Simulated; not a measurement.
Input and command of a calculation (plane waves; scalar-relativistic PAW potentials unless the input names others):

```yaml
crystal:
  lattice:
    - [0.0, 1.9920225, 2.0431]
    - [1.9920225, 0.0, 2.0431]
    - [1.9920225, 1.9920225, 0.0]
  atoms:
    - { symbol: Ag, position: [0.0, 0.0, 0.0] }
basis:
  ecutwfc: "20 eV"
kpoints:
  mp_grid: { grid: [20, 20, 20] }
hamiltonian:
  xc: pbesol
scf:
  occupations: { method: gaussian, width: 0.15 }
  max_iter: 75
output:
  forces: true
  eigenvalues: true
  stress: true
```

```bash
dft run input.yaml --threads 1 --pin off --max-ram 2560MiB --backend cpu --events-out ev --progress --plain --runs-dir out
```

Problem. What will the program do with this input?

Solution. The program refuses it, because of a cutoff far too low (basis.ecutwfc: 420 → "20 eV"). With the sound run's settings it is accepted.

Abridged log:
```
Error: inconsistent input (basis.ecutwfc, kpoints): the smallest per-k basis holds n_pw = 1 plane waves (k-point 0, counted from 0 among those solved) but the deck needs at least 11 band(s) per channel, and no run solves more bands than the smallest per-k basis has plane waves; raise basis.ecutwfc until the smallest per-k basis, which caps the automatic band count, holds at least 11 plane waves
```